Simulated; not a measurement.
# NbTe2 under changes of volume

One of the cells (28.563 Å³/atom); the others are scaled copies at fixed shape and fractional positions:

```
CELL_PARAMETERS angstrom
3.72046 0.00000 0.00000
-1.86023 3.22202 0.00000
0.00000 0.00000 7.14827
ATOMIC_POSITIONS crystal
Te 0.33333 0.66667 0.25437
Te 0.66667 0.33333 0.74563
Nb 0.00000 0.00000 0.00000
```

Measurements of this composition are mostly on another form, of space group No. 12.

```yaml
Program: an electronic-structure code
Functional: PBE
Potentials_or_basis: all-electron LAPW, scalar-relativistic
Cutoff: 236 eV (chosen from the basis error)
Basis_error_allowed: 0.001 eV/atom
k_mesh: 8 × 8 × 4
Occupations: fermi-dirac, width 0.05 eV
Spin: no spin polarisation
```

```csv
volume (Å³/atom),energy over the lowest point (meV/atom),pressure (GPa),largest force (eV/Å)
26.849,22.60,4.9,0.879
27.421,8.75,3.0,0.601
27.992,1.44,1.3,0.343
28.563,0.00,-0.3,0.104
29.134,?,?,?
29.706,12.35,-3.0,0.326
30.277,25.13,-4.1,0.518
```

Task: What does the run at 29.134 Å³/atom give?

Result: Energy over the lowest point 3.80 meV/atom; pressure -1.7 GPa; largest force 0.119 eV/Å.

Worked out: A Birch-Murnaghan fit of order 3 (a polynomial in V^(-2/3)) to the other rows has its minimum at 28.43 Å³/atom with B0 = V·E''(V) = 75 GPa and B' = 4.3 at fixed shape and positions, which overstates the stiffness. It gives 3.80 meV/atom at 29.134 Å³/atom, against the run's 3.80, and -dE/dV = -1.8 GPa, against -1.7.

Energies are extrapolated to zero smearing.

Caveats: this functional lacks dispersion, which binds the layers, so the pressure and a relaxed spacing across them are unreliable.

Run times: 7 timed runs behind this (PBE single point; inputs of 3 atoms) needed 29 to 37 s of wall time each (median 33 s), on 2 threads of Intel Xeon at 2.5 GHz (Skylake/Cascade Lake). Launch command: `dft run input.yaml --threads 2 --pin off --max-ram 6144MiB --backend cpu --events-out ev --progress --plain --runs-dir out`. The hosts were shared, so the times are rough. The program was a development build.
